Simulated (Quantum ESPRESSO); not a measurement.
Input of a Quantum ESPRESSO 7.5 run:

Contents of pw.in:

```
&CONTROL
  calculation = 'scf'
  prefix = 'pwscf'
  outdir = './tmp'
  pseudo_dir = './pseudo'
  tprnfor = .true.
  tstress = .true.
  disk_io = 'low'
/
&SYSTEM
  ibrav = 0
  nat = 4
  ntyp = 2
  ecutwfc = 45
  ecutrho = 360
  nbnd = 45
  occupations = 'smearing'
  smearing = 'fd'
  degauss = 0.00367493
  nspin = 2
  starting_magnetization(1) = 0
  starting_magnetization(2) = 0.2667
/
&ELECTRONS
  conv_thr = 8d-10
  electron_maxstep = 120
  mixing_beta = 0.3
/
ATOMIC_SPECIES
Pt   195.0840 pt_pbesol_v1.4.uspp.F.UPF
Mn    54.9380 mn_pbesol_v1.5.uspp.F.UPF
CELL_PARAMETERS angstrom
   3.9000000000    0.0000000000    0.0000000000
   0.0000000000    3.9000000000    0.0000000000
   0.0000000000    0.0000000000    3.9000000000
ATOMIC_POSITIONS crystal
Pt     0.5000000000    0.5000000000    0.0000000000
Pt     0.5000000000    0.0000000000    0.5000000000
Pt     0.0000000000    0.5000000000    0.5000000000
Mn     0.0000000000    0.0000000000    0.0000000000
K_POINTS automatic
7 7 7 0 0 0
```

The input pp_density.in:

```
&INPUTPP
  prefix = 'pwscf'
  outdir = './tmp'
  filplot = 'density.dat'
  plot_num = 0
/
&PLOT
  nfile = 1
  filepp(1) = 'density.dat'
  iflag = 3
  output_format = 6
  fileout = 'density.cube'
/
```

File pp_potential.in:

```
&INPUTPP
  prefix = 'pwscf'
  outdir = './tmp'
  filplot = 'potential.dat'
  plot_num = 11
/
&PLOT
  nfile = 1
  filepp(1) = 'potential.dat'
  iflag = 3
  output_format = 6
  fileout = 'potential.cube'
/
```

File pp_spin.in:

```
&INPUTPP
  prefix = 'pwscf'
  outdir = './tmp'
  filplot = 'spin.dat'
  plot_num = 6
/
&PLOT
  nfile = 1
  filepp(1) = 'spin.dat'
  iflag = 3
  output_format = 6
  fileout = 'spin.cube'
/
```

Potentials or basis: GBRV 1.5 PBEsol.

Launch:

```sh
$ OMP_NUM_THREADS=1 mpirun -n 2 pw.x -nk 2 -in pw.in > pw.out
$ OMP_NUM_THREADS=1 mpirun -n 1 pp.x -in pp_density.in > pp_density.out
$ OMP_NUM_THREADS=1 mpirun -n 1 pp.x -in pp_potential.in > pp_potential.out
$ OMP_NUM_THREADS=1 mpirun -n 1 pp.x -in pp_spin.in > pp_spin.out
```

(1) Estimate the net moment.

(2) Predict the pressure.

(3) Predict the site moments.

Answers

(1) 4.22 μB per cell.

(2) -5.7 GPa.

(3) Pt +0.15; Mn +3.75 μB.

Timing: the PBEsol single point behind this (4 atoms in its input) took 74 s on 2 MPI ranks of Intel Xeon at 2.7 GHz. The host was shared with other jobs, which can slow a run.
